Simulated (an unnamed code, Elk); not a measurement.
## Band structure of CuCl

```yaml
crystal:
  lattice:
    - [1.90530, 1.10002, 3.05433]
    - [-1.90530, 1.10002, 3.05433]
    - [0.00000, -2.20005, 3.05433]
  atoms:
    - { symbol: Cu, position: [0.01131, 0.01131, 0.01131] }
    - { symbol: Cl, position: [0.75569, 0.75569, 0.75569] }
```

Atoms are numbered in the order listed.

The conventional cell has a = 3.811 Å, b = 3.811 Å, c = 9.163 Å, α = 90.00°, β = 90.00°, γ = 120.00°. Cu (atom 1) has 4 Cl at 2.31 to 2.34 Å as nearest neighbours. Cl (atom 2) is surrounded by 4 Cu at 2.31 to 2.34 Å.

The cell is the one relaxed in the Materials Project (mp-22914), not relaxed further here; entries there can be hypothetical.

Theory: DFT, TB-mBJ exchange potential with LDA correlation, all-electron APW+lo, Dirac cores, scalar-relativistic bands in Elk 11.2.3 with local patches.

Numerical set-up: a Γ-centred 8×8×8 k mesh, Fermi–Dirac smearing of 0.0272 eV, R·Kmax = 8 on the mean sphere radius, lmax = 10, no spin polarisation; local orbitals for empty d or f shells were added to the species files; the unnamed code's LAPW agrees with Elk's plain run of this crystal within 0.15 eV in the gap (where the two part, Elk's levels and gaps are left out).

Points in fractions of the reciprocal vectors of this cell: Γ (0, 0, 0), T (0.5, 0.5, 0.5), H2 (0.747, 0.253, 0.5), H0 (0.5, -0.253, 0.253), L (0.5, 0, 0), S0 (0.377, -0.377, 0), S2 (0.623, 0, 0.377), F (0.5, 0, 0.5). The path joins them by straight lines in the order Γ–T–H2–H0–L–Γ–S0–S2–F; legs that retrace an earlier one aren't tabulated. Energies are in eV from the top of the valence band.

Task: Metal or insulator at this level of theory?

Result: An insulator or semiconductor: gap 1.80 eV, direct at Γ.

Task: Tabulate bands 8 to 15, counted from the lowest band of the run, along the path.

Result: 
| k (1/Å) | point | band 8 | band 9 | band 10 | band 11 | band 12 | band 13 | band 14 | band 15 |
| --- | --- | --- | --- | --- | --- | --- | --- | --- | --- |
| 0.00 | Γ | -1.24 | -1.24 | -0.08 | 0.00 | 0.00 | 1.80 | 7.01 | 7.01 |
| 0.26 |  | -1.25 | -1.25 | -0.28 | -0.05 | -0.05 | 2.32 | 6.97 | 7.21 |
| 0.51 |  | -1.24 | -1.24 | -0.65 | -0.19 | -0.19 | 3.29 | 6.66 | 7.46 |
| 0.77 |  | -1.20 | -1.20 | -0.97 | -0.35 | -0.35 | 3.78 | 7.21 | 7.33 |
| 1.03 | T | -1.16 | -1.16 | -1.09 | -0.43 | -0.43 | 3.83 | 7.22 | 7.22 |
| 1.30 |  | -1.24 | -1.18 | -1.06 | -0.58 | -0.49 | 4.43 | 6.37 | 7.58 |
| 1.57 |  | -1.38 | -1.25 | -1.04 | -0.82 | -0.57 | 5.54 | 5.65 | 7.45 |
| 1.84 | H2 | -1.42 | -1.36 | -1.05 | -0.90 | -0.61 | 5.38 | 6.19 | 7.88 |
| 2.05 |  | -1.45 | -1.29 | -1.06 | -0.87 | -0.64 | 5.11 | 5.94 | 8.15 |
| 2.27 |  | -1.47 | -1.17 | -1.12 | -0.81 | -0.72 | 4.81 | 5.81 | 8.55 |
| 2.48 |  | -1.45 | -1.29 | -1.06 | -0.87 | -0.64 | 5.11 | 5.94 | 8.15 |
| 2.69 | H0 | -1.42 | -1.36 | -1.05 | -0.90 | -0.61 | 5.38 | 6.19 | 7.88 |
| 2.90 |  | -1.44 | -1.31 | -1.05 | -0.87 | -0.59 | 5.54 | 5.95 | 7.51 |
| 3.11 |  | -1.38 | -1.23 | -1.07 | -0.75 | -0.55 | 5.16 | 6.01 | 7.58 |
| 3.31 |  | -1.26 | -1.18 | -1.11 | -0.60 | -0.50 | 4.33 | 6.73 | 7.59 |
| 3.52 | L | -1.19 | -1.17 | -1.13 | -0.53 | -0.48 | 3.96 | 7.37 | 7.40 |
| 3.78 |  | -1.23 | -1.20 | -1.01 | -0.43 | -0.40 | 3.88 | 7.11 | 7.49 |
| 4.03 |  | -1.26 | -1.24 | -0.67 | -0.24 | -0.24 | 3.32 | 6.58 | 7.54 |
| 4.28 |  | -1.25 | -1.25 | -0.25 | -0.11 | -0.07 | 2.33 | 6.78 | 7.22 |
| 4.53 | Γ | -1.24 | -1.24 | -0.08 | 0.00 | 0.00 | 1.80 | 7.01 | 7.01 |
| 4.78 |  | -1.26 | -1.24 | -0.21 | -0.16 | -0.06 | 2.32 | 6.75 | 7.24 |
| 5.03 |  | -1.31 | -1.21 | -0.59 | -0.45 | -0.15 | 3.46 | 6.48 | 7.40 |
| 5.28 |  | -1.31 | -1.21 | -0.94 | -0.70 | -0.31 | 4.71 | 6.55 | 6.84 |
| 5.53 |  | -1.42 | -1.25 | -0.98 | -0.85 | -0.52 | 5.39 | 5.97 | 7.60 |
| 5.78 | S0 | -1.47 | -1.17 | -1.12 | -0.81 | -0.72 | 4.81 | 5.81 | 8.55 |
| 6.02 |  | -1.45 | -1.28 | -1.06 | -0.86 | -0.61 | 5.33 | 5.95 | 7.78 |
| 6.26 |  | -1.45 | -1.28 | -1.06 | -0.86 | -0.61 | 5.33 | 5.95 | 7.78 |
| 6.51 | S2 | -1.47 | -1.17 | -1.12 | -0.81 | -0.72 | 4.81 | 5.81 | 8.55 |
| 6.71 |  | -1.39 | -1.18 | -1.09 | -0.86 | -0.83 | 4.24 | 5.35 | 9.26 |
| 6.91 | F | -1.35 | -1.10 | -1.04 | -0.93 | -0.92 | 3.95 | 5.17 | 9.69 |

Task: What is the character of the state at the top of the valence band on the path?

Result: Cu d 82 %, Cl p 13 % inside the spheres, with 5 % between them (or in higher l).

Task: What is the character of the state at the bottom of the conduction band on the path?

Result: Cu s 18 %, Cl s 16 % inside the spheres, with 66 % between them (or in higher l).

Wall times with 2 atoms in the input: unnamed code, 31 s on one thread (processor not recorded). The unnamed code was a development build.
